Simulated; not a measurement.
**A family in space group P6_3mc**

Computed with DFT, PBE, all-electron LAPW, scalar-relativistic.

All cells have space group P6_3mc and are held fixed (conventional cell and sites). Prototypes and MP cells are computed structures that needn't be known or stable phases of these compounds. Gaps are the smallest over the k mesh and a high-symmetry path; Bader charges come from PAW runs of the same cells. Open d or f shells run without spin or U come out metallic where the real compound may not be. Semilocal functionals give too small gaps and can close them; gaps under 0.4 eV may also close off the mesh.

Spin–orbit coupling is left out, though it moves levels of the heavy atoms by tenths of an eV or more.

LaGeAu: a = 4.46 Å, b = 4.46 Å, c = 8.16 Å, α = 90.00°, β = 90.00°, γ = 120.00°; La 2a (0.000 0.000 0.010), Ge 2b (0.333 0.667 0.777), Au 2b (0.333 0.667 0.250); 9×9×5 mesh, smearing 0.05 eV, COD 1510164, reported
LuGeAu: a = 4.38 Å, b = 4.38 Å, c = 7.11 Å, α = 90.00°, β = 90.00°, γ = 120.00°; Lu 2a (0.000 0.000 0.994), Ge 2b (0.333 0.667 0.289), Au 2b (0.333 0.667 0.700); 9×9×5 mesh, smearing 0.05 eV, COD 1510166, reported
YGeAu: a = 4.41 Å, b = 4.41 Å, c = 7.31 Å, α = 90.00°, β = 90.00°, γ = 120.00°; Y 2a (0.000 0.000 0.034), Ge 2b (0.333 0.667 0.825), Au 2b (0.333 0.667 0.250); 7×7×4 mesh, smearing 0.05 eV, COD 1510171, reported

```tsv
compound	P (GPa)	gap (eV)	Bader charges (e)
LaGeAu	3.0	none	La +1.54, Ge -0.50, Au -1.04
YGeAu	3.7	none	Y +1.66, Ge -0.45, Au -1.21
```

Predict the row of LuGeAu (no spin polarisation).

P (GPa): 4.1, gap (eV): none, Bader charges (e): Lu +1.62, Ge -0.40, Au -1.22.

Time and hardware: 6 timed runs behind this (inputs of 6 atoms) took 43 s to 6.4 min of wall time each (median 2.1 min), on 2 threads (processor not recorded). The program was a development build.
